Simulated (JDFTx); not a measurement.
# Zn (P6_3/mmc) in JDFTx: a series of runs

The runs below take Zn through equation of state, with PBEsol.

All numbers are computed with JDFTx 1.7.0 (patched build); they aren't measurements. Logs are shortened: lines on timing, memory, paths and dates and some standing lists are left out, and cuts for length are marked. The log counts tension as positive stress, the text compression.

## 1. The crystal as given

The structure is hexagonal, space group P6_3/mmc (No. 194). The conventional cell has a = 2.670 Å, b = 2.670 Å, c = 4.966 Å, α = 90.00°, β = 90.00°, γ = 120.00°. Zn (site symmetry -6m2) is surrounded by 12 Zn at 2.67 to 2.92 Å.

## 2. Equation of state, PBEsol, 14.41 Å³/atom (volume scaled by 0.94)

Contents of Zn.in:

```
lattice Hexagonal 4.9425690608 9.1928082232
coords-type Lattice
ion Zn     0.6666666667     0.3333333333     0.7500000000 1
ion Zn     0.3333333333     0.6666666667     0.2500000000 1

ion-species pseudo/Zn.upf
elec-cutoff 42 336
elec-ex-corr gga-PBEsol
kpoint-folding 9 9 5
elec-smearing Fermi 0.0018374661
elec-n-bands 27
electronic-SCF nIterations 100 energyDiffThreshold 1e-09
electronic-minimize nIterations 30 energyDiffThreshold 1e-7
forces-output-coords Cartesian

dump-name run.$VAR
dump End Ecomponents EigStats BandEigs Kpoints Forces Stress
```

Potentials or basis: PseudoDojo-SR-PBEsol-0.4.1-standard with smoothed tails.

Started as:

```sh
> jdftx -c 1 -i Zn.in -o Zn.out
```

What it wrote:

```text
*************** JDFTx 1.7.0 (patched build) ***************

Input parsed successfully to the following command list (including defaults):
[... the input with its defaults ...]

---------- Setting up symmetries ----------

Found 24 point-group symmetries of the bravais lattice
Found 24 space-group symmetries with basis
Applied RMS atom displacement 2.85359e-10 bohrs to make symmetries exact.

---------- Initializing the Grid ----------
R =
[      4.94257     -2.47128            0  ]
[            0      4.28039            0  ]
[            0            0      9.19281  ]
unit cell volume = 194.484
G =
[    1.27124    0.73395         -0  ]
[          0     1.4679          0  ]
[          0         -0   0.683489  ]
Minimum fftbox size, Smin = [  44  44  76  ]
Chosen fftbox size, S = [  48  48  80  ]

---------- Initializing tighter grid for wavefunction operations ----------
R =
[      4.94257     -2.47128            0  ]
[            0      4.28039            0  ]
[            0            0      9.19281  ]
unit cell volume = 194.484
G =
[    1.27124    0.73395         -0  ]
[          0     1.4679          0  ]
[          0         -0   0.683489  ]
Minimum fftbox size, Smin = [  32  32  56  ]
Chosen fftbox size, S = [  32  32  56  ]

---------- Exchange Correlation functional ----------
Initalized PBEsol GGA exchange.
Initalized PBEsol GGA correlation.

---------- Setting up pseudopotentials ----------
Width of ionic core gaussian charges (only for fluid interactions / plotting) set to 0

Reading pseudopotential file 'pseudo/Zn.upf':
  'Zn' pseudopotential, 'PBESOL' functional
  Generated using ONCVPSP code by D. R. Hamann
  20 valence electrons, 4 orbitals, 6 projectors, 1001 radial grid points, with lMax = 2
    3S    l: 0   occupation:  2.0   eigenvalue: -4.737836
    3P    l: 1   occupation:  6.0   eigenvalue: -3.059602
    3D    l: 2   occupation: 10.0   eigenvalue: -0.373698
    4S    l: 0   occupation:  2.0   eigenvalue: -0.220431
  Core radius for overlap checks: 1.79 bohrs.

Initialized 1 species with 2 total atoms.

Folded 1 k-points by 9x9x5 to 405 k-points.

---------- Setting up k-points, bands, fillings ----------
Reduced to 36 k-points under symmetry.
Computing the number of bands and number of electrons
Calculating initial fillings.
nElectrons:  40.000000   nBands: 27   nStates: 36

----- Setting up reduced wavefunction bases (one per k-point) -----
average nbasis = 2528.333 , ideal nbasis = 2528.438

---------- Setting up ewald sum ----------
Optimum gaussian width for ewald sums = 2.059206 bohr.
Real space sum over 1521 unit cells with max indices [  6  6  4  ]
Reciprocal space sum over 2057 terms with max indices [  5  5  8  ]

---------- Allocating electronic variables ----------
Initializing wave functions:  linear combination of atomic orbitals
Note: number of bands (27) exceeds available atomic orbitals (20)
Zn pseudo-atom occupations:   s ( 2 2 )  p ( 6 )  d ( 10 )
	FillingsUpdate:  mu: +0.607735336  nElectrons: 40.000000
LCAOMinimize: Iter:   0  F: -412.8996869139776322  |grad|_K:  9.158e-04  alpha:  1.000e+00
	FillingsUpdate:  mu: +0.612733851  nElectrons: 40.000000
LCAOMinimize: Iter:   1  F: -412.9058508496963782  |grad|_K:  1.783e-05  alpha:  6.111e-01  linmin:  7.366e-02  cgtest: -8.739e-01
	FillingsUpdate:  mu: +0.612737527  nElectrons: 40.000000
[... 18 lines of inner loops ...]
	FillingsUpdate:  mu: +0.612654576  nElectrons: 40.000000
LCAOMinimize: Iter:   7  F: -412.9058538358239048  |grad|_K:  3.097e-09  alpha: -1.008e+00  linmin: -1.971e-01  cgtest:  9.975e-01
LCAOMinimize: Encountered beta<0, resetting CG.
LCAOMinimize: Converged (|Delta F|<1.000000e-06 for 2 iters).

-------- Electronic minimization -----------
Will mix electronic density at each iteration.
	FillingsUpdate:  mu: +0.612654576  nElectrons: 40.000000
	FillingsUpdate:  mu: +0.590546602  nElectrons: 40.000000
SCF: Cycle:  0   F: -412.971636529344210   dF: -6.578e-02   |Residual|: 3.266e-02   |deigs|: 4.392e-02
	FillingsUpdate:  mu: +0.591359950  nElectrons: 40.000000
SCF: Cycle:  1   F: -412.972271478732239   dF: -6.349e-04   |Residual|: 1.354e-02   |deigs|: 5.858e-03
	FillingsUpdate:  mu: +0.591827364  nElectrons: 40.000000
SCF: Cycle:  2   F: -412.972310835749624   dF: -3.936e-05   |Residual|: 4.078e-03   |deigs|: 1.620e-03
	FillingsUpdate:  mu: +0.591763773  nElectrons: 40.000000
SCF: Cycle:  3   F: -412.972314413610604   dF: -3.578e-06   |Residual|: 1.717e-03   |deigs|: 9.667e-04
	FillingsUpdate:  mu: +0.591873568  nElectrons: 40.000000
SCF: Cycle:  4   F: -412.972315939156658   dF: -1.526e-06   |Residual|: 5.755e-04   |deigs|: 5.566e-04
	FillingsUpdate:  mu: +0.591855486  nElectrons: 40.000000
SCF: Cycle:  5   F: -412.972316092378719   dF: -1.532e-07   |Residual|: 1.006e-04   |deigs|: 1.483e-04
	FillingsUpdate:  mu: +0.591851501  nElectrons: 40.000000
SCF: Cycle:  6   F: -412.972316101259707   dF: -8.881e-09   |Residual|: 6.143e-05   |deigs|: 7.569e-05
	FillingsUpdate:  mu: +0.591852953  nElectrons: 40.000000
SCF: Cycle:  7   F: -412.972316103787591   dF: -2.528e-09   |Residual|: 2.411e-05   |deigs|: 6.452e-05
	FillingsUpdate:  mu: +0.591853922  nElectrons: 40.000000
SCF: Cycle:  8   F: -412.972316104336187   dF: -5.486e-10   |Residual|: 8.253e-06   |deigs|: 5.497e-05
	FillingsUpdate:  mu: +0.591853609  nElectrons: 40.000000
SCF: Cycle:  9   F: -412.972316104463403   dF: -1.272e-10   |Residual|: 3.106e-06   |deigs|: 4.479e-05
SCF: Converged (|Delta E|<1.000000e-09 for 2 iters).

Setting wave functions to eigenvectors of Hamiltonian

# Stress tensor in Cartesian coordinates [Eh/a0^3]:
[  7.44005e-05            0            0  ]
[            0  7.44005e-05            0  ]
[            0            0  -1.7191e-05  ]

# Ionic positions in lattice coordinates:
ion Zn   0.666666666666667   0.333333333333333   0.750000000000000 1
ion Zn   0.333333333333333   0.666666666666667   0.250000000000000 1

# Forces in Cartesian coordinates:
force Zn   0.000000000000000   0.000000000000000   0.000000000000000 1
force Zn   0.000000000000000  -0.000000000000000   0.000000000000000 1

# Energy components:
   Eewald =     -250.5488659375219527
       EH =      136.0351008798145642
     Eloc =     -347.3201750857199954
      Enl =      -95.7746919047864793
      Exc =      -44.4833716482207464
 Exc_core =        4.8597072357995197
       KE =      184.2603721053515926
-------------------------------------
     Etot =     -412.9719243552834769
       TS =        0.0003917491799041
-------------------------------------
        F =     -412.9723161044634026

IonicMinimize: Iter:   0  F: -412.972316104463403  |grad|_K:  8.100e-36
IonicMinimize: Converged (|grad|_K<1.000000e-04).

#--- Lowdin population analysis ---
# oxidation-state Zn +0.579 +0.579

Dumping 'run.eigStats' ...
	eMin: -4.060774 at state 0 ( [ +0.000000 +0.000000 +0.000000 ] spin 0 )
	HOMO: +0.591289 at state 34 ( [ +0.333333 +0.333333 +0.200000 ] spin 0 )
	mu  : +0.591854
	LUMO: +0.592398 at state 27 ( [ +0.222222 +0.222222 +0.000000 ] spin 0 )
	eMax: +1.343241 at state 17 ( [ +0.111111 +0.111111 +0.400000 ] spin 0 )
	HOMO-LUMO gap: +0.001109
	Optical gap  : +0.004962 at state 34 ( [ +0.333333 +0.333333 +0.200000 ] spin 0 )
Done!
```

Wall time 51 s (1 thread of Intel Xeon Platinum 8488C (Sapphire Rapids), shared host); peak memory 0.14 GiB.

What came out:

* Free energy: -11237.5492 eV
* Pressure: -1.3 GPa
* Band gap on the k mesh: none (metal or under the smearing width)

## 3. Equation of state, PBEsol, 14.72 Å³/atom (volume scaled by 0.96)

Changes to Zn.in since step 2:

```diff
@@ -1,2 +1,2 @@
-lattice Hexagonal 4.9425690608 9.1928082232
+lattice Hexagonal 4.9773770320 9.2575484423
 coords-type Lattice
```

Potentials or basis: PseudoDojo-SR-PBEsol-0.4.1-standard with smoothed tails.

Started as:

```sh
> jdftx -c 1 -i Zn.in -o Zn.out
```

It took 44 s on 1 thread of Intel Xeon Platinum 8488C (Sapphire Rapids), shared host; peak memory 0.15 GiB.

Results (log left out):

* Free energy: -11237.5410 eV
* Pressure: -2.9 GPa
* Band gap on the k mesh: none (metal or under the smearing width)

## 4. Equation of state, PBEsol, 15.02 Å³/atom (volume scaled by 0.98)

Changes to Zn.in since step 3:

```diff
@@ -1,2 +1,2 @@
-lattice Hexagonal 4.9773770320 9.2575484423
+lattice Hexagonal 5.0117048549 9.3213956215
 coords-type Lattice
```

Started as:

```sh
> jdftx -c 1 -i Zn.in -o Zn.out
```

It took 44 s on 1 thread of Intel Xeon Platinum 8488C (Sapphire Rapids), shared host; peak memory 0.16 GiB.

Results (log left out):

```yaml
Free_energy: -11237.5269 eV
Pressure: -4.4 GPa
Band_gap_on_the_k_mesh: none (metal or under the smearing width)
```

## 5. Equation of state, PBEsol, 15.33 Å³/atom

Changes to Zn.in since step 4:

```diff
@@ -1,2 +1,2 @@
-lattice Hexagonal 5.0117048549 9.3213956215
+lattice Hexagonal 5.0455687528 9.3843799349
 coords-type Lattice
```

Started as:

```sh
> jdftx -c 1 -i Zn.in -o Zn.out
```

It took 44 s on 1 thread of Intel Xeon Platinum 8488C (Sapphire Rapids), shared host; peak memory 0.15 GiB.

Results (log left out):

```yaml
Free_energy: -11237.5075 eV
Pressure: -5.7 GPa
Band_gap_on_the_k_mesh: none (metal or under the smearing width)
```

## 6. Equation of state, PBEsol, 15.64 Å³/atom (volume scaled by 1.02)

Changes to Zn.in since step 5:

```diff
@@ -1,2 +1,2 @@
-lattice Hexagonal 5.0455687528 9.3843799349
+lattice Hexagonal 5.0789840891 9.4465299576
 coords-type Lattice
```

Potentials or basis: PseudoDojo-SR-PBEsol-0.4.1-standard with smoothed tails.

Started as:

```sh
> jdftx -c 1 -i Zn.in -o Zn.out
```

Run time: 44 s. Hardware: 1 thread of Intel Xeon Platinum 8488C (Sapphire Rapids), shared host; peak memory 0.16 GiB.

It converged, with:

| Property | Result |
| --- | --- |
| Free energy | -11237.4837 eV |
| Pressure | -6.8 GPa |
| Band gap on the k mesh | none (metal or under the smearing width) |

## 7. Equation of state, PBEsol, 15.94 Å³/atom (volume scaled by 1.04)

Changes to Zn.in since step 6:

```diff
@@ -1,2 +1,2 @@
-lattice Hexagonal 5.0789840891 9.4465299576
+lattice Hexagonal 5.1119654295 9.5078727801
 coords-type Lattice
```

Started as:

```sh
> jdftx -c 1 -i Zn.in -o Zn.out
```

Run time: 48 s. Hardware: 1 thread of Intel Xeon Platinum 8488C (Sapphire Rapids), shared host; peak memory 0.17 GiB.

Results (log left out):

* Free energy: -11237.4559 eV
* Pressure: -7.7 GPa
* Band gap on the k mesh: none (metal or under the smearing width)

## 8. Equation of state, PBEsol, 16.25 Å³/atom (volume scaled by 1.06)

Changes to Zn.in since step 7:

```diff
@@ -1,2 +1,2 @@
-lattice Hexagonal 5.1119654295 9.5078727801
+lattice Hexagonal 5.1445265968 9.5684341120
 coords-type Lattice
```

Started as:

```sh
> jdftx -c 1 -i Zn.in -o Zn.out
```

Run time: 46 s. Hardware: 1 thread of Intel Xeon Platinum 8488C (Sapphire Rapids), shared host; peak memory 0.17 GiB.

Results (log left out):

```
Free energy            : -11237.4248 eV
Pressure               : -8.5 GPa
Band gap on the k mesh : none (metal or under the smearing width)
```

## 9. Equation of state, PBEsol

Potentials or basis: PseudoDojo-SR-PBEsol-0.4.1-standard with smoothed tails.

No new run: the results of the series are fitted here.

Results:

| Property | Result |
| --- | --- |
| Equilibrium volume | 14.20 Å³/atom (rough: see the caveat) |
| Bulk modulus at fixed shape and positions | 91 GPa (rough) |

Energy against volume, from the lowest point:
| volume (Å³/atom) | energy (meV/atom) |
| --- | --- |
| 14.410 | 0.00 |
| 14.716 | 4.09 |
| 15.023 | 11.16 |
| 15.330 | 20.83 |
| 15.636 | 32.76 |
| 15.943 | 46.65 |
| 16.249 | 62.22 |

Caveat: the minimum lies near or beyond the end of the volumes run; the cell was scaled at fixed shape and fractional positions, which overstates the stiffness of a crystal with free parameters, most of all of layers and chains.
